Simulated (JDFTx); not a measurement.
# MgSe (Fm-3m) in JDFTx: reference runs

How does MgSe come out in PBE? The cell is run as given and disturbed.

All numbers are computed with JDFTx 1.7.0 (patched build); they aren't measurements. Logs are shortened: lines on timing, memory, paths and dates and some standing lists are left out, and cuts for length are marked. The log counts tension as positive stress, the text compression.

## Step 1: Starting point

Symmetry: Fm-3m, No. 225, cubic system. Conventional cell: a = 5.451 Å, b = 5.451 Å, c = 5.451 Å, α = 90.00°, β = 90.00°, γ = 90.00°. Around Se (site symmetry m-3m) lie 6 Mg at 2.73 Å. Mg (site symmetry m-3m) has 6 Se at 2.73 Å as nearest neighbours.

## Step 2: Single point, PBE

Input file MgSe.in:

```
lattice \
    0.0000000000     5.1504485527     5.1504485527 \
    5.1504485527     0.0000000000     5.1504485527 \
    5.1504485527     5.1504485527     0.0000000000
coords-type Lattice
ion Se     0.5000000000     0.5000000000     0.5000000000 1
ion Mg     0.0000000000     0.0000000000     0.0000000000 1

ion-species pseudo/Se.upf
ion-species pseudo/Mg.upf
elec-cutoff 43
elec-ex-corr gga-PBE
kpoint-folding 8 8 8
elec-smearing Fermi 0.0018374661
elec-n-bands 19
electronic-SCF nIterations 100 energyDiffThreshold 1e-08
electronic-minimize nIterations 30 energyDiffThreshold 1e-7
converge-empty-states yes
forces-output-coords Cartesian

dump-name run.$VAR
dump End Ecomponents EigStats BandEigs Kpoints Forces Stress
```

Potentials or basis: PseudoDojo-SR-PBE-0.5-standard.

The run is started by

```
$ jdftx -c 1 -i MgSe.in -o MgSe.out
```

The log of the run:

```text
*************** JDFTx 1.7.0 (patched build) ***************

[... 9 lines left out ...]
---------- Initializing the Grid ----------
R =
[            0      5.15045      5.15045  ]
[      5.15045            0      5.15045  ]
[      5.15045      5.15045            0  ]
unit cell volume = 273.253
G =
[  -0.609965   0.609965   0.609965  ]
[   0.609965  -0.609965   0.609965  ]
[   0.609965   0.609965  -0.609965  ]
Minimum fftbox size, Smin = [  44  44  44  ]
Chosen fftbox size, S = [  48  48  48  ]

---------- Exchange Correlation functional ----------
Initalized PBE GGA exchange.
Initalized PBE GGA correlation.

---------- Setting up pseudopotentials ----------
Width of ionic core gaussian charges (only for fluid interactions / plotting) set to 0

Reading pseudopotential file 'pseudo/Se.upf':
  'Se' pseudopotential, 'PBE' functional
  Generated using ONCVPSP code by D. R. Hamann
  16 valence electrons, 3 orbitals, 6 projectors, 1001 radial grid points, with lMax = 2
    3D    l: 2   occupation: 10.0   eigenvalue: -1.952304
    4S    l: 0   occupation:  2.0   eigenvalue: -0.635300
    4P    l: 1   occupation:  4.0   eigenvalue: -0.239292
  Core radius for overlap checks: 1.83 bohrs.

Reading pseudopotential file 'pseudo/Mg.upf':
  'Mg' pseudopotential, 'PBE' functional
  Generated using ONCVPSP code by D. R. Hamann
  10 valence electrons, 3 orbitals, 4 projectors, 1001 radial grid points, with lMax = 1
    2S    l: 0   occupation:  2.0   eigenvalue: -2.934267
    2P    l: 1   occupation:  6.0   eigenvalue: -1.713025
    3S    l: 0   occupation:  2.0   eigenvalue: -0.172924
  Core radius for overlap checks: 1.50 bohrs.

Initialized 2 species with 2 total atoms.

Folded 1 k-points by 8x8x8 to 512 k-points.

---------- Setting up k-points, bands, fillings ----------
Reduced to 29 k-points under symmetry.
Computing the number of bands and number of electrons
Calculating initial fillings.
nElectrons:  26.000000   nBands: 19   nStates: 29

----- Setting up reduced wavefunction bases (one per k-point) -----
average nbasis = 3677.854 , ideal nbasis = 3680.119

---------- Setting up ewald sum ----------
Optimum gaussian width for ewald sums = 2.339245 bohr.
Real space sum over 1331 unit cells with max indices [  5  5  5  ]
Reciprocal space sum over 2197 terms with max indices [  6  6  6  ]

---------- Allocating electronic variables ----------
Initializing wave functions:  linear combination of atomic orbitals
Note: number of bands (19) exceeds available atomic orbitals (14)
Se pseudo-atom occupations:   s ( 2 )  p ( 4 )  d ( 10 )
Mg pseudo-atom occupations:   s ( 2 2 )  p ( 6 )
	FillingsUpdate:  mu: +0.369917557  nElectrons: 26.000000
LCAOMinimize: Iter:   0  F: -170.7757685772685363  |grad|_K:  2.252e-03  alpha:  1.000e+00
	FillingsUpdate:  mu: +0.355176597  nElectrons: 26.000000
LCAOMinimize: Iter:   1  F: -170.7937994860808146  |grad|_K:  4.038e-05  alpha:  6.461e-01  linmin: -4.284e-02  cgtest:  1.639e-01
LCAOMinimize: Encountered beta<0, resetting CG.
	FillingsUpdate:  mu: +0.355165550  nElectrons: 26.000000
LCAOMinimize: Iter:   2  F: -170.7938074117262772  |grad|_K:  3.772e-06  alpha:  9.287e-01  linmin:  1.914e-04  cgtest: -1.349e-03
	FillingsUpdate:  mu: +0.355188542  nElectrons: 26.000000
LCAOMinimize: Iter:   3  F: -170.7938074620807356  |grad|_K:  4.668e-07  alpha:  6.764e-01  linmin: -4.008e-05  cgtest:  1.146e-03
	FillingsUpdate:  mu: +0.355187138  nElectrons: 26.000000
LCAOMinimize: Iter:   4  F: -170.7938074631373695  |grad|_K:  6.661e-09  alpha:  9.260e-01  linmin:  2.545e-02  cgtest: -2.190e-01
LCAOMinimize: Converged (|Delta F|<1.000000e-06 for 2 iters).

-------- Electronic minimization -----------
Will mix electronic density at each iteration.
	FillingsUpdate:  mu: +0.355187138  nElectrons: 26.000000
	FillingsUpdate:  mu: +0.341590124  nElectrons: 26.000000
SCF: Cycle:  0   F: -170.843453765948055   dF: -4.965e-02   |Residual|: 8.121e-02   |deigs|: 1.749e-01
	FillingsUpdate:  mu: +0.334039935  nElectrons: 26.000000
SCF: Cycle:  1   F: -170.853169828322507   dF: -9.716e-03   |Residual|: 2.843e-02   |deigs|: 2.799e-02
	FillingsUpdate:  mu: +0.330428098  nElectrons: 26.000000
SCF: Cycle:  2   F: -170.854543559513445   dF: -1.374e-03   |Residual|: 6.416e-03   |deigs|: 1.445e-02
	FillingsUpdate:  mu: +0.330901293  nElectrons: 26.000000
SCF: Cycle:  3   F: -170.854547559089610   dF: -4.000e-06   |Residual|: 1.441e-03   |deigs|: 2.150e-03
	FillingsUpdate:  mu: +0.330834469  nElectrons: 26.000000
SCF: Cycle:  4   F: -170.854549386259180   dF: -1.827e-06   |Residual|: 8.035e-04   |deigs|: 4.269e-04
	FillingsUpdate:  mu: +0.330892264  nElectrons: 26.000000
SCF: Cycle:  5   F: -170.854549567871544   dF: -1.816e-07   |Residual|: 2.293e-04   |deigs|: 2.015e-04
	FillingsUpdate:  mu: +0.330874472  nElectrons: 26.000000
SCF: Cycle:  6   F: -170.854549614312873   dF: -4.644e-08   |Residual|: 1.493e-04   |deigs|: 7.835e-05
	FillingsUpdate:  mu: +0.330879293  nElectrons: 26.000000
SCF: Cycle:  7   F: -170.854549621654968   dF: -7.342e-09   |Residual|: 2.986e-05   |deigs|: 6.583e-05
	FillingsUpdate:  mu: +0.330877100  nElectrons: 26.000000
SCF: Cycle:  8   F: -170.854549623257668   dF: -1.603e-09   |Residual|: 1.037e-05   |deigs|: 3.991e-05
SCF: Converged (|Delta E|<1.000000e-08 for 2 iters).

Setting wave functions to eigenvectors of Hamiltonian
Converging empty states (this may take a while): |deigs|: 2.064e-04

# Stress tensor in Cartesian coordinates [Eh/a0^3]:
[ -7.13966e-05            0            0  ]
[            0 -7.13966e-05            0  ]
[            0            0 -7.13966e-05  ]

# Ionic positions in lattice coordinates:
ion Se   0.500000000000000   0.500000000000000   0.500000000000000 1
ion Mg   0.000000000000000   0.000000000000000   0.000000000000000 1

# Forces in Cartesian coordinates:
force Se  -0.000000000000000  -0.000000000000000   0.000000000000000 1
force Mg   0.000000000000000  -0.000000000000000   0.000000000000000 1

# Energy components:
   Eewald =      -96.1530535285716752
       EH =       54.2543930017128417
     Eloc =     -147.8837847422854850
      Enl =      -71.0766071483141246
      Exc =      -32.2052146801791253
 Exc_core =        9.8683985563164853
       KE =      112.3413189180809866
-------------------------------------
     Etot =     -170.8545496232400467
       TS =        0.0000000000176137
-------------------------------------
        F =     -170.8545496232576681

IonicMinimize: Iter:   0  F: -170.854549623257668  |grad|_K:        nan
IonicMinimize: None of the convergence criteria satisfied after 0 iterations.

#--- Lowdin population analysis ---
# oxidation-state Se -1.255
# oxidation-state Mg +1.415

Dumping 'run.eigStats' ...
	eMin: -2.474013 at state 0 ( [ +0.000000 +0.000000 +0.000000 ] spin 0 )
	HOMO: +0.296647 at state 0 ( [ +0.000000 +0.000000 +0.000000 ] spin 0 )
	mu  : +0.330876
	LUMO: +0.363385 at state 20 ( [ +0.000000 +0.500000 +0.500000 ] spin 0 )
	eMax: +0.827247 at state 27 ( [ +0.125000 +0.500000 -0.375000 ] spin 0 )
	HOMO-LUMO gap: +0.066738
	Optical gap  : +0.095470 at state 0 ( [ +0.000000 +0.000000 +0.000000 ] spin 0 )
Done!
[note: mu as printed may lie anywhere between the filled and the empty levels]
```

It took 100 s on 1 thread of Arm Neoverse V1, shared host; peak memory 0.11 GiB.

What came out:

| Item | Value |
| --- | --- |
| Free energy | -4649.1891 eV |
| Pressure | 2.1 GPa |
| Band gap on the k mesh | 1.82 eV, indirect (least direct gap 2.60 eV) |
| Loewdin charges | Se -1.25; Mg +1.42 e |

Caveat: the atomic charges don't sum to the cell's charge. A k mesh can miss the band edges.

## Step 3: Single point, PBE (atoms moved at random, drawn with an rms of 0.05 Å)

Changes to MgSe.in since step 2:

```diff
@@ -5,4 +5,4 @@
 coords-type Lattice
-ion Se     0.5000000000     0.5000000000     0.5000000000 1
-ion Mg     0.0000000000     0.0000000000     0.0000000000 1
+ion Se     0.4869070000     0.5045460000     0.4975680000 1
+ion Mg     0.0032170000    -0.0091710000    -0.0084890000 1
```

Potentials or basis: PseudoDojo-SR-PBE-0.5-standard.

The run is started by

```
$ jdftx -c 1 -i MgSe.in -o MgSe.out
```

The log of the run:

```text
*************** JDFTx 1.7.0 (patched build) ***************

Input parsed successfully to the following command list (including defaults):
[... the input with its defaults ...]

---------- Setting up symmetries ----------

Found 48 point-group symmetries of the bravais lattice
Found 1 space-group symmetries with basis
Applied RMS atom displacement 0 bohrs to make symmetries exact.

---------- Initializing the Grid ----------
R =
[            0      5.15045      5.15045  ]
[      5.15045            0      5.15045  ]
[      5.15045      5.15045            0  ]
unit cell volume = 273.253
G =
[  -0.609965   0.609965   0.609965  ]
[   0.609965  -0.609965   0.609965  ]
[   0.609965   0.609965  -0.609965  ]
Minimum fftbox size, Smin = [  44  44  44  ]
Chosen fftbox size, S = [  48  48  48  ]

---------- Exchange Correlation functional ----------
Initalized PBE GGA exchange.
Initalized PBE GGA correlation.

---------- Setting up pseudopotentials ----------
Width of ionic core gaussian charges (only for fluid interactions / plotting) set to 0

Reading pseudopotential file 'pseudo/Se.upf':
  'Se' pseudopotential, 'PBE' functional
  Generated using ONCVPSP code by D. R. Hamann
  16 valence electrons, 3 orbitals, 6 projectors, 1001 radial grid points, with lMax = 2
    3D    l: 2   occupation: 10.0   eigenvalue: -1.952304
    4S    l: 0   occupation:  2.0   eigenvalue: -0.635300
    4P    l: 1   occupation:  4.0   eigenvalue: -0.239292
  Core radius for overlap checks: 1.83 bohrs.

Reading pseudopotential file 'pseudo/Mg.upf':
  'Mg' pseudopotential, 'PBE' functional
  Generated using ONCVPSP code by D. R. Hamann
  10 valence electrons, 3 orbitals, 4 projectors, 1001 radial grid points, with lMax = 1
    2S    l: 0   occupation:  2.0   eigenvalue: -2.934267
    2P    l: 1   occupation:  6.0   eigenvalue: -1.713025
    3S    l: 0   occupation:  2.0   eigenvalue: -0.172924
  Core radius for overlap checks: 1.50 bohrs.

Initialized 2 species with 2 total atoms.

Folded 1 k-points by 8x8x8 to 512 k-points.

---------- Setting up k-points, bands, fillings ----------
Adding inversion symmetry to k-mesh for non-inversion-symmetric unit cell.
Reduced to 260 k-points under symmetry.
Computing the number of bands and number of electrons
Calculating initial fillings.
nElectrons:  26.000000   nBands: 19   nStates: 260

----- Setting up reduced wavefunction bases (one per k-point) -----
average nbasis = 3677.854 , ideal nbasis = 3680.119

---------- Setting up ewald sum ----------
Optimum gaussian width for ewald sums = 2.339245 bohr.
Real space sum over 1331 unit cells with max indices [  5  5  5  ]
Reciprocal space sum over 2197 terms with max indices [  6  6  6  ]

---------- Allocating electronic variables ----------
Initializing wave functions:  linear combination of atomic orbitals
Note: number of bands (19) exceeds available atomic orbitals (14)
Se pseudo-atom occupations:   s ( 2 )  p ( 4 )  d ( 10 )
Mg pseudo-atom occupations:   s ( 2 2 )  p ( 6 )
	FillingsUpdate:  mu: +0.368781829  nElectrons: 26.000000
LCAOMinimize: Iter:   0  F: -170.7771406271539831  |grad|_K:  7.533e-04  alpha:  1.000e+00
	FillingsUpdate:  mu: +0.354263297  nElectrons: 26.000000
LCAOMinimize: Iter:   1  F: -170.7951046631805525  |grad|_K:  1.397e-05  alpha:  6.406e-01  linmin: -6.393e-02  cgtest:  2.200e-01
LCAOMinimize: Encountered beta<0, resetting CG.
	FillingsUpdate:  mu: +0.354230718  nElectrons: 26.000000
LCAOMinimize: Iter:   2  F: -170.7951130534388824  |grad|_K:  1.694e-06  alpha:  9.158e-01  linmin:  5.640e-04  cgtest: -4.563e-03
	FillingsUpdate:  mu: +0.354261716  nElectrons: 26.000000
LCAOMinimize: Iter:   3  F: -170.7951131437358754  |grad|_K:  1.773e-07  alpha:  6.709e-01  linmin: -4.883e-05  cgtest:  5.884e-03
	FillingsUpdate:  mu: +0.354260367  nElectrons: 26.000000
LCAOMinimize: Iter:   4  F: -170.7951131450994637  |grad|_K:  9.815e-09  alpha:  9.238e-01  linmin: -2.221e-03  cgtest:  1.548e-02
LCAOMinimize: Converged (|Delta F|<1.000000e-06 for 2 iters).

-------- Electronic minimization -----------
Will mix electronic density at each iteration.
	FillingsUpdate:  mu: +0.354260367  nElectrons: 26.000000
	FillingsUpdate:  mu: +0.341258664  nElectrons: 26.000000
SCF: Cycle:  0   F: -170.843975034785331   dF: -4.886e-02   |Residual|: 7.851e-02   |deigs|: 1.586e-01
	FillingsUpdate:  mu: +0.333945131  nElectrons: 26.000000
SCF: Cycle:  1   F: -170.853077553405967   dF: -9.103e-03   |Residual|: 2.751e-02   |deigs|: 2.711e-02
	FillingsUpdate:  mu: +0.330444165  nElectrons: 26.000000
SCF: Cycle:  2   F: -170.854364838622985   dF: -1.287e-03   |Residual|: 6.178e-03   |deigs|: 1.396e-02
	FillingsUpdate:  mu: +0.330888993  nElectrons: 26.000000
SCF: Cycle:  3   F: -170.854368535326415   dF: -3.697e-06   |Residual|: 1.351e-03   |deigs|: 2.016e-03
	FillingsUpdate:  mu: +0.330825690  nElectrons: 26.000000
SCF: Cycle:  4   F: -170.854370317064792   dF: -1.782e-06   |Residual|: 7.434e-04   |deigs|: 4.251e-04
	FillingsUpdate:  mu: +0.330871185  nElectrons: 26.000000
SCF: Cycle:  5   F: -170.854370471149849   dF: -1.541e-07   |Residual|: 1.833e-04   |deigs|: 1.662e-04
	FillingsUpdate:  mu: +0.330863038  nElectrons: 26.000000
SCF: Cycle:  6   F: -170.854370523468134   dF: -5.232e-08   |Residual|: 1.258e-04   |deigs|: 1.113e-04
	FillingsUpdate:  mu: +0.330868478  nElectrons: 26.000000
SCF: Cycle:  7   F: -170.854370533044829   dF: -9.577e-09   |Residual|: 2.361e-05   |deigs|: 7.912e-05
	FillingsUpdate:  mu: +0.330867674  nElectrons: 26.000000
SCF: Cycle:  8   F: -170.854370534209778   dF: -1.165e-09   |Residual|: 7.287e-06   |deigs|: 5.708e-05
SCF: Converged (|Delta E|<1.000000e-08 for 2 iters).

Setting wave functions to eigenvectors of Hamiltonian
Converging empty states (this may take a while): |deigs|: 4.123e-04

# Stress tensor in Cartesian coordinates [Eh/a0^3]:
[ -8.00887e-05 -6.16185e-07 -1.58831e-07  ]
[ -6.16185e-07 -7.28317e-05  4.78849e-08  ]
[ -1.58831e-07  4.78849e-08 -7.03515e-05  ]

# Ionic positions in lattice coordinates:
ion Se   0.486907000000000   0.504546000000000   0.497568000000000 1
ion Mg   0.003217000000000  -0.009171000000000  -0.008489000000000 1

# Forces in Cartesian coordinates:
force Se  -0.002635995414490   0.001352386301427   0.000326691454460 1
force Mg   0.002657512931128  -0.001370355159889  -0.000368437519671 1

# Energy components:
   Eewald =      -96.1366916169750567
       EH =       54.2712410369492986
     Eloc =     -147.9178350502137675
      Enl =      -71.0763547867648811
      Exc =      -32.2056041292167521
 Exc_core =        9.8683998509926010
       KE =      112.3424741610357529
-------------------------------------
     Etot =     -170.8543705341928103
       TS =        0.0000000000169695
-------------------------------------
        F =     -170.8543705342097780

IonicMinimize: Iter:   0  F: -170.854370534209778  |grad|_K:  1.730e-03
IonicMinimize: None of the convergence criteria satisfied after 0 iterations.

#--- Lowdin population analysis ---
# oxidation-state Se -1.255
# oxidation-state Mg +1.415

Dumping 'run.eigStats' ...
	eMin: -2.473920 at state 0 ( [ +0.000000 +0.000000 +0.000000 ] spin 0 )
	HOMO: +0.296660 at state 0 ( [ +0.000000 +0.000000 +0.000000 ] spin 0 )
	mu  : +0.330868
	LUMO: +0.363436 at state 255 ( [ +0.500000 +0.500000 +0.000000 ] spin 0 )
	eMax: +0.827319 at state 201 ( [ +0.375000 +0.500000 -0.125000 ] spin 0 )
	HOMO-LUMO gap: +0.066776
	Optical gap  : +0.095444 at state 0 ( [ +0.000000 +0.000000 +0.000000 ] spin 0 )
Done!
[note: mu as printed may lie anywhere between the filled and the empty levels]
```

Wall time 15 min (1 thread of Arm Neoverse V1, shared host); peak memory 0.7 GiB.

Results:

```yaml
Free_energy: -4649.1843 eV
Pressure: 2.2 GPa
Largest_force: 0.155 eV/Å
Band_gap_on_the_k_mesh: 1.82 eV, indirect (least direct gap 2.60 eV)
Loewdin_charges: Se -1.25; Mg +1.42 e
```

Forces on the atoms (eV/Å):
```
Se  -0.136  0.070  0.017
Mg   0.137 -0.070 -0.019
```

Stress tensor (GPa, compression positive):
```
2.36 0.02 0.00
0.02 2.14 0.00
0.00 0.00 2.07
```

Caveat: the atomic charges don't sum to the cell's charge; forces may be off by hundredths of an eV/Å.
